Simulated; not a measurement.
**Energies and gaps of 2 cells of Si3N4**

2 cells of Si3N4 were relaxed with r2SCAN in a PAW code. (Simulation; spin polarisation is off.)

- published P6_3/m (14 atoms): the symmetry is P6_3/m (No. 176, hexagonal); conventional cell a = 7.606 Å, c = 2.906 Å, 10.40 Å³ an atom. Si has 4 N at 1.73–1.74 Å; N has 3 Si at 1.73–1.74 Å; N has 3 Si at 1.73 Å.
- database P31c (28 atoms): space group P31c (No. 159), trigonal; conventional cell a = 7.752 Å, c = 5.619 Å, 10.45 Å³ an atom. Around Si lie 4 N at 1.73–1.75 Å; around Si lie 4 N at 1.72–1.74 Å; around N lie 3 Si at 1.74–1.75 Å; around N lie 3 Si at 1.73 Å; around N lie 3 Si at 1.72–1.74 Å.

Energies are counted from the lowest cell, each relaxed with the functional named (k spacing about 0.3 1/Å); gaps are on the r2SCAN cells (d direct, i indirect).

| structure | space group | volume (Å³/atom) | E, r2SCAN (meV/atom) | E, PBE (meV/atom) | gap, r2SCAN (eV) | gap, HSE06 (eV) | gap, PBE0 (eV) |
| --- | --- | --- | --- | --- | --- | --- | --- |
| published P6_3/m (14 atoms) | P6_3/m | 10.40 | 0 | 0 | 4.99 i (Γ–A (0.34) → Γ) | 5.77 i (Γ–A (0.34) → Γ) | 6.54 i (Γ–A (0.34) → Γ) |
| database P31c (28 atoms) | P31c | 10.45 | 3 | 0 | 5.34 i (K → Γ) | 6.14 i (M → Γ) | 6.90 i (M → Γ) |

With r2SCAN the two lowest, published P6_3/m (14 atoms) and database P31c (28 atoms), differ by 3 meV an atom, less than the 3 meV that these k meshes can be trusted to. Other structures, not computed here, could lie lower. With PBE the lowest cells aren't resolved. The start from another database entry ended in the same structure as one of these cells.

Against published P6_3/m (14 atoms) (HSE06 gap 5.77 eV): database P31c (28 atoms) +0.37 eV at +0.5 % volume.

Where an edge lies off the special points, it is a point of the mesh or the k point where a search put PBE's edge or least direct gap, reused for the other functionals, whose own edges may lie a little apart.

The meshes of the hybrids are coarse, so their gaps aren't converged to the digits shown.

Wall time of the runs with 14 to 28 atoms in the input: r2SCAN single point (2 runs), 8.1 to 15 s each; PBE band structure (3 runs), 6.2 to 23 s each; PBE relaxation (3 runs), 8.3 to 40 s each; r2SCAN relaxation (3 runs), 11 to 47 s each; HSE06 single point (2 runs), 50 to 81 s each; PBE0 single point (2 runs), 95 to 97 s each. They ran on one NVIDIA H100 GPU, with 2 to 4 threads of AMD EPYC 7R13 (Zen 3). The times give a sense of scale, and aren't a controlled comparison. The hosts were shared, so the times are rough. The program was a development build.
